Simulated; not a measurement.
This script drives the program, Python API.

`formation.py`:
```python
# -*- coding: utf-8 -*-
"""Is LiInPt bound against its elements, after relaxing cells and atoms."""

from collections import Counter
import warnings

import dft as az
import numpy as np

PHASES = {
    "LiInPt": (
        [[4.43983484, 0.0, 0.0], [-2.21991742, 3.84500976, 0.0], [0.0, 0.0, 2.920602]],
        [
            ("Li", [0.0, 0.0, 0.0]),
            ("In", [1 / 3, 2 / 3, 0.5]),
            ("Pt", [2 / 3, 1 / 3, 0.0]),
        ],
    ),
    "Li": (
        [[-1.75465, 1.75465, 1.75465], [1.75465, -1.75465, 1.75465], [1.75465, 1.75465, -1.75465]],
        [
            ("Li", [0.0, 0.0, 0.0]),
        ],
    ),
    "In": (
        [[-1.62547, 1.62547, 2.4737], [1.62547, -1.62547, 2.4737], [1.62547, 1.62547, -2.4737]],
        [
            ("In", [0.0, 0.0, 0.0]),
        ],
    ),
    "Pt": (
        [[0.0, 1.9609, 1.9609], [1.9609, 0.0, 1.9609], [1.9609, 1.9609, 0.0]],
        [
            ("Pt", [0.0, 0.0, 0.0]),
        ],
    ),
}


def build(vectors, sites):
    crystal = az.Crystal(lattice=az.Lattice.of(vectors))
    for symbol, position in sites:
        crystal = crystal.atom(symbol, position)
    return crystal


def ground_state(name, crystal):
    calc = (
        crystal.calculation()
        .functional("r2scan", dispersion="d3bjatm")
        .basis(48 * az.Ry)
        .kpoints(spacing=0.15)  # sampling of the Brillouin zone
        .occupations("cold", width=0.1)  # fractional filling near the Fermi level
        .stress()  # GPa
    )
    calc = calc.relax(force_tolerance=0.02, max_steps=40, cell=True)
    return calc.run(threads=1)


def counts(outcome):
    return Counter(site.symbol for site in outcome.lattice.sites)

def formation_energy(outcome, mu):
    n = counts(outcome)
    return (outcome.report["energy_sigma0_ev"] - sum(k * mu[element] for element, k in n.items())) / sum(n.values())


def volume_per_atom(outcome):
    return abs(np.linalg.det(outcome.lattice.cell_ang)) / len(outcome.lattice.sites)

warnings.simplefilter("ignore", az.DeckWarning)

phases = {name: build(*cell) for name, cell in PHASES.items()}

done = {name: ground_state(name, crystal) for name, crystal in phases.items()}

# chemical potentials of the elements at zero temperature
references = {"Li": "Li", "In": "In", "Pt": "Pt"}
mu = {element: done[name].report["energy_sigma0_ev"] / len(done[name].lattice.sites) for element, name in references.items()}

target = done["LiInPt"]
heat = formation_energy(target, mu)
rows = [(name, len(o.lattice.sites), volume_per_atom(o), formation_energy(o, mu)) for name, o in done.items()]
print("| phase | atoms | V (A^3/atom) | E_form (eV/atom) |")
print("| --- | --- | --- | --- |")
for row in rows:
    print(f"| {row[0]} | {row[1]:d} | {row[2]:.3f} | {row[3]:.4f} |")
```

It is started by `python formation.py`. Estimate its wall time and peak memory on 1 thread of Arm Neoverse V1, on a shared host.

It took about 11 min, with a peak of 0.78 GiB, for 4 runs of the engine.

```console
$ python formation.py
| phase | atoms | V (A^3/atom) | E_form (eV/atom) |
| --- | --- | --- | --- |
| LiInPt | 3 | 15.790 | -0.6139 |
| Li | 1 | 20.130 | 0.0000 |
| In | 1 | 25.760 | 0.0000 |
| Pt | 1 | 15.200 | 0.0000 |
```

Notes:
- No spin polarisation was allowed.
- Dispersion corrections can be off by several per cent in the lattices of metals, and by several GPa in the pressure at a fixed cell.
- Spin-orbit coupling, which matters for elements this heavy, is left out.
- The cells come from databases of deposited and of computed structures, and not all need be stable phases.
- The compound is the structure given, not necessarily its lowest; energies are at zero temperature, with no correction for gases. A semilocal functional's error on such energies is often 0.05 to 0.1 eV an atom, and 0.1 to 0.3 eV against gases such as O2 or F2.
